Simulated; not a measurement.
# Fe: stiffness from a series of strains

```
CELL_PARAMETERS angstrom
2.43416 0.00000 0.00000
-1.21708 2.10804 0.00000
0.00000 0.00000 3.84193
ATOMIC_POSITIONS crystal
Fe 0.33333 0.66667 0.25000
Fe 0.66667 0.33333 0.75000
```

Atom numbers follow the list: Fe1, Fe2.

Structure from Materials Project entry mp-136 (possibly hypothetical), not relaxed further.

Spin polarisation is left out, and whether a magnetic state lies lower isn't shown here.

Theory: DFT, PBE, all-electron LAPW, scalar-relativistic.

The runs use a Γ-centred 17×17×10 k mesh, Fermi–Dirac smearing of 0.08 eV, basis error target 0.25 meV/atom, no spin polarisation.

The strain is applied along the Cartesian axes of the cell as listed (γ is the engineering shear, twice εxy = εyz = εzx). Fractional coordinates are held (clamped ions).

σ is the change of stress from the unstrained cell, whose pressure is 10.81 GPa (positive in compression); in σ tension is positive, so slopes are stress–strain coefficients at that pressure. In a metal the k mesh adds noise.

Only quantities that a quadratic follows smoothly over the whole series are listed; rougher ones are left out.

```tsv
γ	σxy (GPa)	σyz (GPa)
-0.0300	-6.39	-5.60
-0.0200	-4.25	-3.74
-0.0100	-2.12	-1.87
0.0000	0.00	0.00
0.0200	4.18	3.67
0.0300	6.22	5.44
```

**Question.** Fit the series and read off the stiffness at zero strain.

**Answer.** Least-squares fits y = p0 + p1 x + p2 x² to the rows give σxy (GPa): p1 = 210, p2 = -92; σyz (GPa): p1 = 184, p2 = -81.

**Question.** One run, at γ = 0.0100, is withheld. Predict its row.

**Answer.** The fits give 2.09, 1.83; the run gave 2.10, 1.85.

Cost: 7 timed runs behind this (inputs of 2 atoms) took 90 s to 7 min of wall time each (median 2.4 min), on one thread of Intel Xeon 6975P-C (Granite Rapids) or Intel Xeon Platinum 8375C (Ice Lake), where recorded. Launch command of the longest: `dft run input.yaml --threads 1 --pin off --max-ram 3072MiB --backend cpu --events-out ev --progress --plain --runs-dir out`. Some hosts were shared with other jobs. The program was a development build.
